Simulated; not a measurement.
## A point defect in GaN

The calculation used DFT r2SCAN, scalar-relativistic, plane waves, PAW. Run with 500 eV cutoff, 2×2×2 k-mesh, shifted by half a step, Gaussian smearing of 0.01 eV, collinear spin in charge 0 alone.

Host crystal, relaxed:

```yaml
crystal:
  lattice:
    - [3.18310, 0.00000, 0.00000]
    - [-1.59155, 2.75664, 0.00000]
    - [0.00000, 0.00000, 5.18358]
  atoms:
    - { symbol: Ga, position: [0.66667, 0.33333, 0.49911] }
    - { symbol: Ga, position: [0.33333, 0.66667, 0.99911] }
    - { symbol: N, position: [0.66667, 0.33333, 0.87589] }
    - { symbol: N, position: [0.33333, 0.66667, 0.37589] }
```

Supercell of 36 atoms, rows in host cell vectors: 1 2 1; -2 -1 1; 1 -1 1. Atoms relax at the host's cell from a start displaced at random by 0.06 Å near the defect, so other minima may exist. The cell is small, so energies carry finite-size errors of tenths of an eV. The host's Kohn–Sham gap is 2.35 eV. Atoms are taken from and returned to the elements' standard states. Charged cells are corrected for image charges with the computed static dielectric tensor (mean 9.9) and aligned with the host's potential at far atoms (alignment terms reach 0.35 eV). No band-filling term is added, and the Fermi level counts from the host's valence band top.

With moments and this functional the run may sit in a state above the lowest one.

The defect is a foreign atom on a Ga site at (0.667, 0.333, 0.499) of the host cell.

| charge | E_f at the valence band top (eV) | over the neutral state (eV) | moment (μB) | largest move (Å) | atoms near the site |
| --- | --- | --- | --- | --- | --- |
| 0 | 1.32 | 0.00 | 1.00 | 0.11 | 1 N at 1.80 Å, 2 N at 1.84 Å, 1 N at 1.86 Å |
| -1 | 1.43 | 0.12 | 0.00 | 0.12 | 1 N at 1.83 Å, 3 N at 1.84 Å |

Among the charges computed the stable one is 0 at the valence band top, changing to -1 at 0.12 eV. In charge 0 the cell has partly filled bands: a level of the defect may be part filled, the carrier may sit in the host's bands, or levels may cross between the k points, so transitions that involve it are doubtful.

(1) Which element is it? Judge by the nearest distance in charge 0 and covalent radii.
A. C
B. Sn
C. Mo
D. O
E. Be

Results:

(1) E. The nearest neighbour is N at 1.80 Å, and the summed covalent radii with N are 1.67 Å for Be, 1.47 Å for C, 2.25 Å for Mo, 1.37 Å for O, 2.10 Å for Sn, so Be fits best. Bonds can miss such sums by a tenth of an ångström or more.

Cost: 3 runs of about 53 core-minutes in all, on Intel Xeon Processor @ 2.50GHz (Skylake/Cascade Lake) (shared hosts).